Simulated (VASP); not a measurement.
# CsBr (Pm-3m) in VASP: single point with PBEsol

Aim: the single point of CsBr with PBEsol.

Program: VASP 6.6.1. These are calculated values, not measurements. Logs are shortened: lines on timing, memory, paths and dates and some standing lists are left out, and cuts for length are marked.

## Step 1: The cell of the first run

It takes space group Pm-3m (No. 221, cubic). The conventional cell has a = 4.240 Å, b = 4.240 Å, c = 4.240 Å, α = 90.00°, β = 90.00°, γ = 90.00°. Within 4.8 Å of Cs (site symmetry m-3m) lie 8 Br at 3.67 Å and 6 Cs at 4.24 Å. Br (site symmetry m-3m) has 8 Cs at 3.67 Å and 6 Br at 4.24 Å within 4.8 Å.

## Step 2: Single point, PBEsol

INCAR

```
SYSTEM = CsBr
PREC = Accurate
ENCUT = 520
EDIFF = 1E-6
ISMEAR = 0
SIGMA = 0.02
LREAL = .FALSE.
LASPH = .TRUE.
NELM = 80
ALGO = Normal
ISIF = 2
LWAVE = .FALSE.
LCHARG = .FALSE.
GGA = PS
NBANDS = 15
```

KPOINTS

```
regular mesh
0
G
  6 6 6
  0 0 0
```

POSCAR

```
CsBr
1.0
    4.2402074184      0.0000000000      0.0000000000
    0.0000000000      4.2402074184      0.0000000000
    0.0000000000      0.0000000000      4.2402074184
Cs Br
1 1
Direct
    0.0000000000      0.0000000000      0.0000000000
    0.5000000000      0.5000000000      0.5000000000
```

Potentials or basis: VASP PAW PBE potentials, release 64 (Cs_sv, Br).

Started as:

```console
$ cat potpaw_PBE.64/Cs_sv/POTCAR potpaw_PBE.64/Br/POTCAR > POTCAR
$ mpirun -np 1 vasp_std > vasp.out
```

OUTCAR:

```text
SYSTEM = CsBr
   PREC = Accurate
   ENCUT = 520
   EDIFF = 1E-6
   ISMEAR = 0
   LREAL = .FALSE.
   LASPH = .TRUE.
   NELM = 80
   ISIF = 2
   GGA = PS

 ion  position               nearest neighbor table
   1  0.000  0.000  0.000-
   2  0.500  0.500  0.500-

  LATTYP: Found a simple cubic cell.
 ALAT       =     4.2402074184

  Lattice vectors:

 A1 = (   4.2402074184,   0.0000000000,   0.0000000000)
 A2 = (   0.0000000000,   4.2402074184,   0.0000000000)
 A3 = (   0.0000000000,   0.0000000000,   4.2402074184)

Analysis of symmetry for initial positions (statically):
=====================================================================
 Subroutine PRICEL returns:
 Original cell was already a primitive cell.

 Routine SETGRP: Setting up the symmetry group for a
 simple cubic supercell.

 Subroutine GETGRP returns: Found 48 space group operations
 (whereof 48 operations were pure point group operations)
 out of a pool of 48 trial point group operations.

The static configuration has the point symmetry O_h .

Analysis of symmetry for dynamics (positions and initial velocities):
=====================================================================
 Subroutine PRICEL returns:
 Original cell was already a primitive cell.

 Routine SETGRP: Setting up the symmetry group for a
 simple cubic supercell.

 Subroutine GETGRP returns: Found 48 space group operations
 (whereof 48 operations were pure point group operations)
 out of a pool of 48 trial point group operations.

The dynamic configuration has the point symmetry O_h .

 Subroutine INISYM returns: Found 48 space group operations
 (whereof 48 operations are pure point group operations),
 and found     1 'primitive' translations

----------------------------------------------------------------------------------------

                                     Primitive cell

  volume of cell :      76.2362

  direct lattice vectors                    reciprocal lattice vectors
     4.240207418  0.000000000  0.000000000     0.235837520  0.000000000  0.000000000
     0.000000000  4.240207418  0.000000000     0.000000000  0.235837520  0.000000000
     0.000000000  0.000000000  4.240207418     0.000000000  0.000000000  0.235837520

  length of vectors
     4.240207418  4.240207418  4.240207418     0.235837520  0.235837520  0.235837520

  position of ions in fractional coordinates (direct lattice)
     0.000000000  0.000000000  0.000000000
     0.500000000  0.500000000  0.500000000

  ion indices of the primitive-cell ions
   primitive index   ion index
                 1           1
                 2           2

----------------------------------------------------------------------------------------

 KPOINTS: regular mesh

Automatic generation of k-mesh.
 Grid dimensions read from file:
 generate k-points for:    6    6    6

 Generating k-lattice:

  Cartesian coordinates                     Fractional coordinates (reciprocal lattice)
     0.039306253  0.000000000  0.000000000     0.166666667  0.000000000  0.000000000
     0.000000000  0.039306253  0.000000000     0.000000000  0.166666667  0.000000000
     0.000000000  0.000000000  0.039306253     0.000000000  0.000000000  0.166666667

  Length of vectors
     0.039306253  0.039306253  0.039306253

  Shift w.r.t. Gamma in fractional coordinates (k-lattice)
     0.000000000  0.000000000  0.000000000

 Subroutine IBZKPT returns following result:
 ===========================================

 Found     20 irreducible k-points:

 Following reciprocal coordinates:
            Coordinates               Weight
  0.000000  0.000000  0.000000      1.000000
  0.166667  0.000000  0.000000      6.000000
  0.333333  0.000000  0.000000      6.000000
  0.500000  0.000000  0.000000      3.000000
  0.166667  0.166667  0.000000     12.000000
  0.333333  0.166667  0.000000     24.000000
[... 12 lines left out ...]
  0.500000  0.500000  0.333333      6.000000
  0.500000  0.500000  0.500000      1.000000
   k-points           NKPTS =     20   k-points in BZ     NKDIM =     20   number of bands    NBANDS=     15
   number of dos      NEDOS =    301   number of ions     NIONS =      2
   total plane-waves  NPLWV =  32768
   dimension x,y,z NGX =    32 NGY =   32 NGZ =   32
   dimension x,y,z NGXF=    64 NGYF=   64 NGZF=   64
   ions per type =               1   1
   NGX,Y,Z   is equivalent  to a cutoff of  12.55, 12.55, 12.55 a.u.
   NGXF,Y,Z  is equivalent  to a cutoff of  25.09, 25.09, 25.09 a.u.
 SYSTEM =  CsBr
   PREC   = accura    normal or accurate (medium, high low for compatibility)
   ISTART =      0    job   : 0-new  1-cont  2-samecut
   ICHARG =      2    charge: 1-file 2-atom 10-const
   ISPIN  =      1    spin polarized calculation?
   LNONCOLLINEAR =      F non collinear calculations
   LSORBIT =      F    spin-orbit coupling
   LASPH  =      T    aspherical Exc in radial PAW
   ENCUT  =  520.0 eV  38.22 Ry    6.18 a.u.   7.88  7.88  7.88*2*pi/ulx,y,z
   NELM   =     80;   NELMIN=  2; NELMDL= -5     # of ELM steps
   EDIFF  = 0.1E-05   stopping-criterion for ELM
   LREAL  =      F    real-space projection
   EDIFFG = 0.1E-04   stopping-criterion for IOM
   NSW    =      0    number of steps for IOM
   IBRION =     -1    ionic relax: 0-MD 1-quasi-New 2-CG
   NFREE  =      0    steps in history (QN), initial steepest desc. (CG)
   ISIF   =      2    stress and relaxation
   ISYM   =      2    0-nonsym 1-usesym 2-fastsym
   POTIM  = 0.5000    time-step for ionic-motion
   TEBEG  =    0.0;   TEEND  =   0.0 temperature during run
   PSTRESS=    0.0 pullay stress
   NELECT =      16.0000    total number of electrons
   NUPDOWN=      -1.0000    fix difference up-down
   EMIN   =  10.00;   EMAX   =-10.00  energy-range for DOS
   EFERMI =   0.00;   METHOD = LEGACY
   ISMEAR =     0;   SIGMA  =   0.02  broadening in eV -4-tet -1-fermi 0-gaus
   EFERMI_NEDOS =   21; number of points for ismear=-14 and -15
   IALGO  =     38    algorithm
   IMIX   =      4    mixing-type and parameters
     AMIX     =   0.40;   BMIX     =  1.00
     AMIX_MAG =   1.60;   BMIX_MAG =  1.00
  volume/ion in A,a.u.               =      38.12       257.23
  Fermi-wavevector in a.u.,A,eV,Ry     =   0.972884  1.838484 12.877959  0.946503
  Thomas-Fermi vector in A             =   2.103219
   LORBIT       =      0    0 simple, 1 ext, 2 COOP (PROOUT), +10 PAW based schemes
   GGA     = PS    functional components
   LHFCALC =     F    Hartree Fock is set to
   AEXX    =    0.0000 exact exchange contribution
   IVDW    =     0    specifies the selected vdW correction
   LEPSILON=     F    determine dielectric tensor
   LRPA    =     F    only Hartree local field effects (RPA)
 non-spin polarized calculation
 Gauss-broadening in eV      SIGMA  =   0.02
  energy-cutoff  :      520.00
  volume of cell :       76.24
 maximum number of plane-waves:      2103
 NGX is ok and might be reduce to    32
   NGX = 15   NGY = 15   NGZ = 15

 number of electron      15.9999996 magnetization

 Free energy of the ion-electron system (eV)
  ---------------------------------------------------
  ext. energy  EPLUGINS =         0.00000000
  ---------------------------------------------------
  free energy    TOTEN  =        -6.34716450 eV

  energy without entropy =       -6.34716450  energy(sigma->0) =       -6.34716450

 E-fermi :  -0.1567     XC(G=0):  -8.4253

 val. band max:       -0.2397427642   @ k =   0.0000   0.0000   0.0000
 cond. band min:       4.2024502452   @ k =   0.0000   0.0000   0.0000
 fundamental gap:      4.4421930093
 Fermi energy:        -0.1566846877

 k-point     1 :       0.0000    0.0000    0.0000
  band No.  band energies     occupation
      1     -19.9583      2.00000
      2     -12.6734      2.00000
      3      -6.5195      2.00000
      4      -6.5195      2.00000
      5      -6.5195      2.00000
      6      -0.2397      2.00000
      7      -0.2397      2.00000
      8      -0.2397      2.00000
      9       4.2025      0.00000
     10       4.5111      0.00000
     11       4.5111      0.00000
     12       8.9571      0.00000
     13       8.9571      0.00000
     14       8.9571      0.00000
     15      11.9093      0.00000

 k-point     2 :       0.1667    0.0000    0.0000
  band No.  band energies     occupation
      1     -19.9426      2.00000
      2     -12.6791      2.00000
      3      -6.6356      2.00000
      4      -6.4890      2.00000
      5      -6.4890      2.00000
      6      -0.6941      2.00000
      7      -0.2999      2.00000
      8      -0.2999      2.00000
      9       4.6974      0.00000
     10       4.8950      0.00000
     11       5.1617      0.00000
     12       8.7974      0.00000
     13       8.7974      0.00000
     14       9.1083      0.00000
     15      10.4367      0.00000

 k-point     3 :       0.3333    0.0000    0.0000
  band No.  band energies     occupation
      1     -19.9109      2.00000
      2     -12.6929      2.00000
      3      -6.8424      2.00000
      4      -6.4264      2.00000
      5      -6.4264      2.00000
      6      -1.3950      2.00000
      7      -0.4247      2.00000
      8      -0.4247      2.00000
      9       5.1954      0.00000
     10       6.2890      0.00000
     11       6.6329      0.00000
     12       8.6799      0.00000
     13       8.6799      0.00000
     14       8.7345      0.00000
     15       9.4850      0.00000

 k-point     4 :       0.5000    0.0000    0.0000
  band No.  band energies     occupation
      1     -19.8948      2.00000
      2     -12.7010      2.00000
      3      -6.9345      2.00000
      4      -6.3941      2.00000
      5      -6.3941      2.00000
      6      -1.6873      2.00000
      7      -0.4893      2.00000
      8      -0.4893      2.00000
      9       5.5889      0.00000
     10       7.1163      0.00000
     11       7.5392      0.00000
     12       7.9242      0.00000
     13       8.7290      0.00000
     14       8.7290      0.00000
     15       9.7392      0.00000
[... 235 lines left out ...]
 k-point    18 :       0.5000    0.3333    0.3333
  band No.  band energies     occupation
      1     -19.8169      2.00000
      2     -12.5241      2.00000
      3      -7.0485      2.00000
      4      -6.9007      2.00000
      5      -6.8340      2.00000
      6      -1.3148      2.00000
      7      -1.2740      2.00000
      8      -0.9832      2.00000
      9       6.7293      0.00000
     10       6.9126      0.00000
     11       7.6850      0.00000
     12       7.9835      0.00000
     13       8.7078      0.00000
     14       9.4571      0.00000
     15      11.5239      0.00000

 k-point    19 :       0.5000    0.5000    0.3333
  band No.  band energies     occupation
      1     -19.8040      2.00000
      2     -12.4982      2.00000
      3      -7.0255      2.00000
      4      -7.0255      2.00000
      5      -6.8169      2.00000
      6      -1.3704      2.00000
      7      -1.3704      2.00000
      8      -1.2790      2.00000
      9       7.3646      0.00000
     10       7.4228      0.00000
     11       7.6249      0.00000
     12       7.6249      0.00000
     13       9.6900      0.00000
     14       9.6900      0.00000
     15      11.3164      0.00000

 k-point    20 :       0.5000    0.5000    0.5000
  band No.  band energies     occupation
      1     -19.7914      2.00000
      2     -12.4757      2.00000
      3      -6.9673      2.00000
      4      -6.9673      2.00000
      5      -6.9673      2.00000
      6      -1.5426      2.00000
      7      -1.5426      2.00000
      8      -1.5426      2.00000
      9       8.1719      0.00000
     10       8.1719      0.00000
     11       8.1719      0.00000
     12       8.9517      0.00000
     13       8.9517      0.00000
     14       8.9517      0.00000
     15      11.3751      0.00000

------------------------ aborting loop because EDIFF is reached ----------------------------------------

  FORCE on cell =-STRESS in cart. coord.  units (eV):
  Direction    XX          YY          ZZ          XY          YZ          ZX
  --------------------------------------------------------------------------------------
  -------------------------------------------------------------------------------------
  Total        0.0397654      0.0397654      0.0397654      0.0000000      0.0000000     -0.0000000
  in kB        0.8357081      0.8357081      0.8357081      0.0000000      0.0000000     -0.0000000
  external PRESSURE =       0.8357081 kB  Pullay stress =       0.0000000 kB

 VOLUME and BASIS-vectors are now :
 -----------------------------------------------------------------------------
  energy-cutoff  :      520.00
  volume of cell :       76.24
      direct lattice vectors                 reciprocal lattice vectors
     4.240207418  0.000000000  0.000000000     0.235837520  0.000000000  0.000000000
     0.000000000  4.240207418  0.000000000     0.000000000  0.235837520  0.000000000
     0.000000000  0.000000000  4.240207418     0.000000000  0.000000000  0.235837520

 POSITION                                       TOTAL-FORCE (eV/Angst)
 -----------------------------------------------------------------------------------
      0.00000      0.00000      0.00000         0.000000      0.000000      0.000000
      2.12010      2.12010      2.12010         0.000000      0.000000      0.000000
 -----------------------------------------------------------------------------------
    total drift:                                0.000000      0.000000     -0.000000

  FREE ENERGIE OF THE ION-ELECTRON SYSTEM (eV)
  ---------------------------------------------------
  free  energy   TOTEN  =        -6.3471644975 eV

  energy  without entropy=       -6.3471644975  energy(sigma->0) =       -6.34716450
```

Wall time 7.5 s (1 thread of Intel Xeon 6975P-C (Granite Rapids), shared host); peak memory 0.18 GiB.

What came out:

```yaml
Free_energy: -6.3472 eV
Pressure: 0.1 GPa
Band_gap_on_the_k_mesh: 4.44 eV
```

Caveat: the PAW data sets were made with another functional, which shifts forces and pressure a little; spin-orbit coupling is left out, which moves the levels of the heavy elements. A k mesh can miss the band edges.
